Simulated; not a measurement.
From the elastic tensor of ZrGa₃ to moduli and sound speeds

All numbers below come from an electronic-structure code, DFT PBEsol, scalar-relativistic, plane waves, PAW. Plane waves to 420 eV; Γ-centred k mesh 14×14×14; Fermi-Dirac smearing of 0.15 eV. No spin polarisation.

The structure is tetragonal, space group I4/mmm (No. 139). Conventional cell: a = 3.867 Å, b = 3.867 Å, c = 9.022 Å, α = 90.00°, β = 90.00°, γ = 90.00°. Zr (site symmetry 4/mmm) has 12 Ga at 2.73 to 2.97 Å as nearest neighbours. Ga (site symmetry 4/mmm) has 4 Zr at 2.73 Å and 8 Ga at 2.97 Å as nearest neighbours. Ga (site symmetry -4m2) is surrounded by 8 Ga at 2.73 to 2.97 Å and 4 Zr at 2.97 Å.

In a metal, frequencies and elastic constants depend on the k mesh and the smearing, soft modes and shear constants most.

Relaxed-ion constants (GPa, on the Cartesian axes of the calculation):
```
196.4  94.6  51.7   0.0   0.0   0.0
 94.6 196.4  51.7   0.0   0.0   0.0
 51.7  51.7 203.7   0.0   0.0   0.0
  0.0   0.0   0.0  83.7   0.0   0.0
  0.0   0.0   0.0   0.0  83.7   0.0
  0.0   0.0   0.0   0.0   0.0 126.4
```

Density 7.396 g/cm³; 4 atoms in 67.44 Å³.

The values that follow are for a polycrystal of randomly turned grains, by Hill's mean where one number stands.

| Property | Result |
| --- | --- |
| Bulk modulus, Voigt / Reuss / Hill | 110.3 / 109.7 / 110.0 GPa |
| Shear modulus, Voigt / Reuss / Hill | 85.3 / 78.4 / 81.9 GPa |
| Young's modulus | 197 GPa |
| Poisson ratio | 0.202 |
| Pugh ratio B/G | 1.34 (under 1.75, the rule of thumb for brittle) |
| Universal anisotropy index | 0.44 |
| Longitudinal and transverse sound speeds | 5444 and 3327 m/s |
| Debye temperature from the mean sound speed | 427 K |

Cost: 1 run of about 18 core-minutes, on Arm Neoverse V2 (shared hosts).